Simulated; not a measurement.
**Calculated gradients around a point defect for CaO with Sb replacing Ca**

Defect: Sb replacing Ca, cell charge +1, 54 atoms; a supercell of CaO (rock salt type, Fm-3m) built from an entry of the Crystallography Open Database (COD), with the ions relaxed around the defect (PBE).

Space group Fm-3m (No. 225); a = 14.4390 Å.

| site | Wyckoff | site symmetry | x | y | z |
| --- | --- | --- | --- | --- | --- |
| Sb | 4a | m-3m | 0.0000 | 0.0000 | 0.0000 |
| Ca2 | 48h | m.m2 | 0.1679 | 0.1679 | 0.0000 |
| Ca5 | 32f | .3m | 0.3332 | 0.1668 | 0.1668 |
| Ca15 | 24e | 4m.m | 0.5000 | 0.5000 | 0.3344 |
| O28 | 32f | .3m | 0.1663 | 0.1663 | 0.1663 |
| O30 | 24e | 4m.m | 0.5000 | 0.5000 | 0.1649 |
| O32 | 48i | m.m2 | 0.5000 | 0.3335 | 0.3335 |
| O41 | 4b | m-3m | 0.5000 | 0.5000 | 0.5000 |

One atom of each set is listed; the run and its k-mesh use a cell of 54 atoms with edges of 10.21, 10.21, 10.21 Å.

The numbers come from a DFT calculation (PBE, plane waves and PAW, scalar-relativistic, 420 eV cutoff, Γ-centred 2×2×2 k-points, Fermi–Dirac smearing 0.01 eV, cell charge +1).

Conventions: |V_zz| ≥ |V_yy| ≥ |V_xx|, η = (V_xx − V_yy)/V_zz, C_Q = eQV_zz/h.

Moments used: Q(121Sb) = -543.0 mb; Q(17O) = -25.58 mb; Q(43Ca) = -40.80 mb.

Q: What gradients do the nuclei at and around the defect feel?

A: The run is not spin-polarised.

```json
{"site": "Sb", "atoms alike": "1", "distance (Å)": "0.00", "V_zz (10²¹ V/m²)": "0.00", "η": "–", "C_Q (MHz)": "0"}
{"site": "O30", "atoms alike": "6", "distance (Å)": "2.38", "V_zz (10²¹ V/m²)": "3.97", "η": "0.00", "C_Q (MHz)": "-2.45"}
{"site": "Ca2", "atoms alike": "12", "distance (Å)": "3.43", "V_zz (10²¹ V/m²)": "-0.52", "η": "0.64", "C_Q (MHz)": "0.517"}
{"site": "O28", "atoms alike": "8", "distance (Å)": "4.16", "V_zz (10²¹ V/m²)": "0.014", "η": "0.00", "C_Q (MHz)": "-0.008"}
{"site": "Ca15", "atoms alike": "6", "distance (Å)": "4.83", "V_zz (10²¹ V/m²)": "0.96", "η": "0.00", "C_Q (MHz)": "-0.944"}
{"site": "O32", "atoms alike": "12", "distance (Å)": "5.38", "V_zz (10²¹ V/m²)": "0.087", "η": "0.41", "C_Q (MHz)": "-0.054"}
{"site": "Ca5", "atoms alike": "8", "distance (Å)": "5.89", "V_zz (10²¹ V/m²)": "0.021", "η": "0.00", "C_Q (MHz)": "-0.020"}
{"site": "O41", "atoms alike": "1", "distance (Å)": "7.22", "V_zz (10²¹ V/m²)": "0.00", "η": "–", "C_Q (MHz)": "0"}
```

In the pure host every site is cubic and has no gradient, so all of these come from the defect and its images; values under about 0.05 can also be noise of the relaxation.

The impurity has 6 O at 2.38 Å, 12 Ca at 3.43 Å.

The defect repeats with the cell of 54 atoms, so it feels its images. O32, Ca5 and O41 lie about as near to a second image as to the first, so V_zz and η there (zeros too) aren't those beside a lone defect. The relaxation keeps the site symmetry m-3m of the start, so the impurity can't leave its site; a start off the site could end lower. A uniform background compensates the cell's charge. Without spin–orbit coupling (the program notes it for Sb) the gradients can shift by some per cent, and by up to a factor of two, as the program warns.

The run behind this (54 atoms in its input) took 2.7 min (wall time) on one thread of Intel Xeon Platinum 8259CL (Skylake/Cascade Lake), with a peak memory of 1.7 GiB. Command: `dft run input.yaml --threads 1 --pin off --max-ram 3072MiB --backend cpu --events-out ev --progress --plain --runs-dir out`. The machine was shared, and the program was a development build.
